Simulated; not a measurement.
**Coordination and ¹⁷O quadrupole coupling in TiO**

Cell: a COD entry, ions relaxed with PBE at fixed cell.

Space group C2/m (No. 12); a = 9.3400, b = 4.1420, c = 5.8550 Å, β = 107.53°.

```
site  Wyckoff  site symmetry       x       y       z
 Ti1       2c            2/m  0.0000  0.0000  0.5000
 Ti2       4i              m  0.3384  0.0000  0.1740
 Ti4       4i              m  0.3514  0.0000  0.6751
  O6       4i              m  0.1716  0.0000  0.3445
  O8       4i              m  0.1730  0.0000  0.8313
 O10       2b            2/m  0.5000  0.0000  0.0000
```

One atom of each set is listed; the run and its k-mesh use a cell of 10 atoms with edges of 5.11, 5.11, 5.85 Å.

Computed with an electronic-structure code: DFT, PBE, plane waves and PAW, scalar-relativistic, collinear spin, 420 eV cutoff, Γ-centred 10×10×7 k-points, Fermi–Dirac smearing 0.05 eV. Start moments as typed (μB): 2 on each Ti, none on the rest.

Q(¹⁷O) = -25.58 mb.

Task: Rank these O sites by |C_Q|, smallest first.
A. O10: 4 Ti at 1.99–2.06 Å
B. O6: 5 Ti at 2.07–2.15 Å
C. O8: 5 Ti at 2.07–2.13 Å

Result: C (0.549 MHz, η = 0.13), B (0.832 MHz, η = 0.52), A (1.78 MHz, η = 0.44).

With no gap above 0.1 eV, as in a metal, the gradients converge slowly in k; expect changes of a tenth or more on a denser mesh. Semilocal functionals can leave a metal where correlation in the d or f shell opens a gap in the real compound, and that would change the values at and beside Ti. The start moments die out, and the run ends without spin.

Run time: the run behind this (10 atoms in its input) took 2.3 min on 4 threads of Intel Xeon 6975P-C (Granite Rapids), with a peak memory of 2.2 GiB. Launch command: `dft run input.yaml --threads 4 --pin off --max-ram 8192MiB --backend cpu --events-out ev --progress --plain --runs-dir out`. The host was shared, so the time is rough. The program was a development build.
